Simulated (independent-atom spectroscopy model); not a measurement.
Simulated without chemical shifts from Dirac-Slater cross sections, dipole angular factors and TPP-2M paths; analyser transmission is flat. The TPP-2M gap parameter is set to 0, which shortens the paths if the solid is an insulator. The tabulated P 2p energy lies about 5 eV above that of elemental phosphorus, near the values of phosphates. At this photon energy non-dipole terms are ignored and TPP-2M is extrapolated. Listed are full shells bound by more than 14 eV, with kinetic energy above 150 eV and area above 1 % of the strongest (a doublet is listed only if both partners pass the cuts on binding and kinetic energy, and then whole if its stronger partner passes 1 %); Auger lines and the 2s levels of N, O and F are left out, and shallow levels are bands in real solids. Conditions: photon energy 2984.3 eV, 54.7° between source and analyser; density 2.91 g/cm³.

Task: Every element of the compound shows at least one peak. Which elements are present, and in what ratio?

```
binding energy (eV)  relative intensity
               16.2                 1.1
               30.5                 1.7
               63.5                 7.4
               75.1                13.4
               77.3                 7.1
              122.5                12.3
              135.3                 4.0
              136.2                 2.0
              189.3                11.6
              932.7                90.6
              952.3                47.5
             1070.8               100.0
             1096.7                57.8
             2145.5                76.2
```

In this model the signal per atom, relative to the largest, is 0.840 for the peak at 2145.5, 0.552 for the peak at 1070.8, 1.00 for the peak at 932.7.

Result: Na₂CuP. Assignments: 16.2 P 3s, 30.5 Na 2p, 63.5 Na 2s, 75.1 Cu 3p3/2, 77.3 Cu 3p1/2, 122.5 Cu 3s, 135.3 P 2p3/2, 136.2 P 2p1/2, 189.3 P 2s, 932.7 Cu 2p3/2, 952.3 Cu 2p1/2, 1070.8 Na 1s, 1096.7 Cu 2s, 2145.5 P 1s. Intensity over signal per atom gives P 76.2/0.840 ≈ 91, Na 100.0/0.552 ≈ 180, Cu 90.6/1.00 ≈ 91, in the ratio 1 : 2 : 1.
